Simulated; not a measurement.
**YHg: zone-centre modes under pressure**

YHg, Pm-3m, a = 3.665 Å. The structure is a COD entry; whether it is the stable form wasn't checked. The program: PBEsol, PAW, 420 eV, Γ-centred 12×12×12 mesh on 2 atoms, Fermi-Dirac smearing 0.15 eV; no spin polarisation. Cell and atoms are relaxed at each pressure with the symmetry kept; optical modes at Γ by linear response, in cm⁻¹, the highest.

```tsv
P (GPa)	V (Å³/atom)	ω1
0	24.613	101.9
5	23.200	?
15	21.257	144.0
```

Problem. Get the mode's Grüneisen parameter γ = −d ln ω/d ln V from the other rows and predict the missing frequency.

Solution. ln(V/V0) = 0.0000, -0.0591, -0.1466; a line through ln(ω/ω0) of the 2 known rows gives ω1: γ = 2.359, predicted 117.1, computed 118.5. The miss is 1.1 %: γ isn't constant over this range. In a metal these frequencies hang on the mesh and smearing.

Spin–orbit coupling is left out, which can shift energies with elements as heavy as these.

Timing: 3 timed runs behind this (PBEsol phonon) took 43 to 62 s of wall time each, on one thread of Arm Neoverse V1. The hosts were shared with other jobs. The program was a development build.
